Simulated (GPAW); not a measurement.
# MgTe: single point with PBE

Crystal: MgTe.

```
Te Mg
1.0
     4.52000    0.00000    0.00000
    -2.26000    3.91443    0.00000
     0.00000    0.00000    7.33000
Te Mg
2 2
Direct
  0.67203 0.33586 0.89375
  0.33991 0.66717 0.38047
  0.66142 0.32166 0.49801
  0.33635 0.68324 0.00161
```

The cell isn't the ideal one: atoms moved at random, drawn with an rms of 0.05 Å.

* Program: GPAW 26.7.0
* Task: single point
* Functional: PBE
* Potentials or basis: GPAW PAW data sets (gpaw-data 1.2.1)
* Cutoff: 800 eV
* Basis: pw
* k mesh: 7 × 7 × 4
* Occupations: fermi-dirac, width 0.05 eV
* Spin: no spin polarisation

```
Pressure               : 2.5 GPa
Largest force          : 0.714 eV/Å
Band gap on the k mesh : 2.54 eV, direct
```

Forces in eV/Å, atoms in the order of the input:
```
Te  -0.203  0.296 -0.618
Te  -0.121 -0.240  0.046
Mg   0.119  0.255  0.421
Mg   0.205 -0.311  0.152
```

Stress tensor (GPa, compression positive):
```
 2.31  0.13  0.28
 0.13  3.83 -0.06
 0.28 -0.06  1.33
```

Levels at points of the mesh, in eV from the valence-band top:
| k point | band 13 | band 14 | band 15 | band 16 | band 17 | band 18 | band 19 | band 20 |
| --- | --- | --- | --- | --- | --- | --- | --- | --- |
| (0.00, 0.00, 0.00) | -0.64 | -0.24 | -0.13 | 0.00 | 2.54 | 2.89 | 5.13 | 5.25 |
| (0.00, 0.00, 0.50) | -0.55 | -0.50 | -0.41 | -0.35 | 3.42 | 3.44 | 5.33 | 5.40 |

Wall time 4.2 min on 1 thread of Arm Neoverse V2, with other jobs on the host, peak memory 0.64 GiB.

Caveat: spin-orbit coupling is left out, which moves the levels of the heavy elements; an odd mesh through Γ misses points on the zone boundary, where band edges often lie.
